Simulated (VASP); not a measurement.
HfCuSi2:

```
Hf Cu Si
1.0
     3.66138    0.00000    0.00000
     0.00000    3.66138    0.00000
     0.00000    0.00000    8.96353
Hf Cu Si
2 2 4
Direct
  0.50000 0.00000 0.73415
  0.00000 0.50000 0.26585
  0.50000 0.50000 0.00000
  0.00000 0.00000 0.00000
  0.00000 0.50000 0.82982
  0.50000 0.00000 0.17018
  0.00000 0.00000 0.50000
  0.50000 0.50000 0.50000
```

The cell comes from a database or a generator and needn't be the stable form of this composition.

```yaml
Program: VASP 6.6.1
Task: single point
Functional: PBE
Potentials_or_basis: VASP PAW PBE potentials, release 64 (Hf_pv, Cu, Si)
Cutoff: 520 eV
k_mesh: 7 × 7 × 3
Occupations: fermi-dirac, width 0.05 eV
Spin: no spin polarisation
```

On this cell: pressure 3.3 GPa; largest force 0.376 eV/Å; band gap on the k mesh none (metal or under the smearing width).

The same run follows on a disturbed copy (atoms moved at random, drawn with an rms of 0.05 Å):

```
Hf Cu Si
1.0
     3.66138    0.00000    0.00000
     0.00000    3.66138    0.00000
     0.00000    0.00000    8.96353
Hf Cu Si
2 2 4
Direct
  0.50001 0.99355 0.73461
  0.98902 0.49434 0.26785
  0.48011 0.49670 0.00088
  0.99593 0.99589 0.99291
  0.00294 0.49928 0.83221
  0.48725 0.00343 0.16807
  0.99177 0.02959 0.49816
  0.50389 0.49285 0.50463
```

**Question.** What changes?

**Answer.** The energy (extrapolated to zero smearing) moves by +17.4 meV/atom; pressure 4.0 GPa; largest force 0.958 eV/Å; band gap on the k mesh none (metal or under the smearing width).

Forces in eV/Å, atoms in the order of the input:
```
Hf  -0.029  0.258  0.020
Hf   0.094  0.512 -0.337
Cu   0.626  0.098  0.055
Cu  -0.306  0.113  0.558
Si  -0.497 -0.219 -0.790
Si   0.189 -0.333  0.452
Si   0.194 -0.792  0.314
Si  -0.271  0.364 -0.272
```

Stress tensor (GPa, compression positive):
```
 3.32 -0.25  0.32
-0.25  4.73 -0.61
 0.32 -0.61  4.08
```

Time and hardware: of two timed runs behind this (PBE single point; inputs of 8 atoms), the shorter took 94 s of wall time and the longer 6.9 min, on one MPI rank of Intel Xeon 6975P-C (Granite Rapids). Launch command: `mpirun -np 1 vasp_std > vasp.out`. The hosts were shared with other jobs, which can slow a run.
